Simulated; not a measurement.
ZrTi under changes of volume

One of the cells (20.326 Å³/atom); the others are scaled copies at fixed shape and fractional positions:

```
CELL_PARAMETERS angstrom
3.11193 0.00000 0.00000
0.00000 3.11193 0.00000
0.00000 0.00000 4.19777
ATOMIC_POSITIONS crystal
Zr 0.50000 0.50000 0.50000
Ti 0.00000 0.00000 0.00000
```

The cell comes from a database or a generator and needn't be the stable form of this composition.

```yaml
Program: an electronic-structure code
Functional: PBE
Potentials_or_basis: built-in PAW
Cutoff: "420 eV (not typed: the program's choice for these potentials)"
k_mesh: 9 × 9 × 6
Occupations: fermi-dirac, width 0.05 eV
Spin: no spin polarisation
```

```tsv
volume (Å³/atom)	energy over the lowest point (meV/atom)	pressure (GPa)
19.106	23.10	6.6
19.513	9.74	4.2
19.919	?	?
20.326	0.00	0.0
20.732	2.66	-1.9
21.139	9.79	-3.6
21.545	20.99	-5.1
```

Task: What does the run at 19.919 Å³/atom give?

Result: Energy over the lowest point 2.21 meV/atom; pressure 2.0 GPa.

Worked out: A Birch-Murnaghan fit of order 3 (a polynomial in V^(-2/3)) to the other rows has its minimum at 20.30 Å³/atom with B0 = V·E''(V) = 96 GPa and B' = 3.4 at fixed shape and positions, which overstates the stiffness. It gives 2.22 meV/atom at 19.919 Å³/atom, against the run's 2.21, and -dE/dV = 1.9 GPa, against 2.0.

Energies are extrapolated to zero smearing.

Time and hardware: 7 timed runs behind this (PBE single point; inputs of 2 atoms) took 0.62 to 0.84 s of wall time each (median 0.66 s), on 2 threads of Intel Xeon 6975P-C (Granite Rapids). Launch command: `dft run input.yaml --threads 2 --pin off --max-ram 5120MiB --backend cpu --events-out ev --progress --plain --runs-dir out`. The hosts were shared, so the times are rough. The program was a development build.
